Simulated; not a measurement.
# Time against size: HSE06, supercells of SiO2, on 1 × H100

The runs below are of the program on a node with eight NVIDIA H100 80GB cards and 96 AMD EPYC 7R13 cores, one at a time and with no other job on the machine; times are wall-clock times from launch to exit. Times and memory are rounded to two significant figures, and ratios are formed from the unrounded values. A row is a single run, so small differences between rows aren't established. System services beside the runs took up to 2 cores (rounded up). Precision is the program's default, which can work at lower precision in parts of a run. Card memory is the largest of readings taken every 0.4 s, so short peaks can be missed, and it isn't given for runs under about 3 s. It shows what a run took, which needn't be the least that it can run in: the program holds more work at once where threads and free memory allow.

The smallest member is SiO2 (I-42d), atoms displaced at random by about 0.04 Å along each cell vector. Its input:

```yaml
crystal:
  lattice:
    - [-2.477290, 2.477290, 3.655671]
    - [2.477290, -2.477290, 3.655671]
    - [2.477290, 2.477290, -3.655671]
  atoms:
    - { symbol: Si, position: [0.018471, -0.005236, 0.003119] }
    - { symbol: Si, position: [0.751157, 0.256598, 0.488924] }
    - { symbol: O, position: [0.371723, 0.215850, 0.338297] }
    - { symbol: O, position: [0.965120, 0.620952, 0.844520] }
    - { symbol: O, position: [0.771051, 0.128334, 0.148889] }
    - { symbol: O, position: [0.849738, 0.037620, 0.650118] }
kpoints:
  mp_grid: { grid: [1, 1, 1] }
hamiltonian:
  xc: hse06
  pseudopotentials: { paw: { folder: soft_1 } }
scf:
  occupations: { method: fixed }
output: { forces: true }
```

The program chose a cutoff of 420 eV. The folder soft_1 holds one of the program's own sets of PAW files, generated with PBE and used with every functional where the input names it. For this functional the program regenerates the frozen cores at set-up.

Command, without the flags for output files and display:

```bash
dft run input.yaml --backend cuda --devices 1
```

```
atoms  electrons  k mesh  k points  plane waves  dense FFT grid  bands at the start  SCF iterations  threads  wall time  SCF clock  outside it  host memory (GiB)  fullest card (GiB)                                                                           remarks
    6         32   1×1×1         1         1769        36×36×36                  22              15       22      2.2 s     0.39 s       1.8 s                1.2                                                       band table 0.032 s; exchange on 20×20×20 points
   12         64   1×1×1         1         3525        36×36×72                  44              15       44      2.3 s     0.53 s       1.8 s                1.3                                                       band table 0.040 s; exchange on 20×20×40 points
   24        128   1×1×1         1         7017        72×36×72                  88              15       48      2.6 s     0.77 s       1.9 s                1.4                                                       band table 0.063 s; exchange on 40×20×40 points
   72        384   1×1×1         1        21013       72×72×108                 264              16       48      4.9 s      2.2 s       2.6 s                1.9                 5.7                                    band table 0.22 s; exchange on 40×40×60 points
  216       1152   1×1×1         1        63153     108×108×144                 792              18       48       21 s       17 s       3.8 s                4.2                  20                                     band table 1.9 s; exchange on 60×60×80 points
  384       2048   1×1×1         1       112125     144×144×144                1408              18       48       61 s       56 s       5.8 s                 10                  56                                     band table 7.9 s; exchange on 80×80×80 points
  480       2560   1×1×1         1       140245     144×144×180                1760              18       48      100 s       95 s       7.3 s                 14                  78  card 78 of 80 GiB; band table 16 s; workspaces 6→1; exchange on 80×80×100 points
```

The SCF clock is the program's own. It runs from the start of the first SCF loop to the final result and holds forces, stress, later SCFs and response steps. Outside it lie start-up, exit and the set-up ahead of the first loop, which depends on the cell and the method.

SCF iterations are those that the program logged, summed over all steps and exchange cycles of a run; an SCF made in search of a lower state can go uncounted. A hybrid's count includes the PBE SCF that it starts from. Runs at Γ alone can use real arithmetic, which is cheaper than at other k points.

«workspaces a→b»: workspaces were narrowed from a to b bands to fit the card. «exchange on a×b×c points»: exact exchange forms its pair densities on this grid and not on the dense one, without the augmentation charges, which are treated apart. «band table a s»: behind the SCF the program solved its bands further for a band table, asked for or not, which took a s of the SCF clock (told where that is 5 % of it or more). «card a of b GiB» or «host a of b GiB»: the run took three quarters or more of a card's memory (or the program reckoned to fill 85 % of what was free), or 60 % or more of the host memory that it had. The program fits its work to the free memory, so such a run may be limited by memory even where its log doesn't say so. Rows whose remarks tell of memory aren't like for like with rows without. Of long logs only the start and the end were kept, so a limit that memory set in between can be missed.

One k point is too coarse a mesh for the properties of small cells; the series shows cost alone.

The threads change along the series too.

Of the smallest member's 2.2 s, 1.8 s lies outside the SCF clock, so the wall time grows less with size than the clocked work: from 6 to 384 atoms the wall time changes by a factor of 28, and the time on the SCF clock by 140. The smallest member has under 2 s on the SCF clock, so these factors are rough.

From 72 to 384 atoms the time on the SCF clock grows as N^1.9: a straight line in log t against log N through the 3 rows with 72, 216, 384 atoms, which misses none by more than 6 %. This is a local slope, which needn't hold at other sizes, and it lies below the formal N^3 of the method.

Question: How long does the member with 108 atoms take (1×1×1 mesh, 1 k point, 31547 plane waves, 396 bands)?

Answer: 7.5 s, in 17 SCF iterations, with 2.3 GiB of host memory and 8.3 GiB on the fullest card. Of the wall time 4.5 s is on the SCF clock and 3.0 s outside. It made 2 exchange cycles. Remarks: band table 0.46 s; exchange on 60×40×60 points. For the SCF clock (4.5 s) the power law gives 4.8 s, over by 6 %.
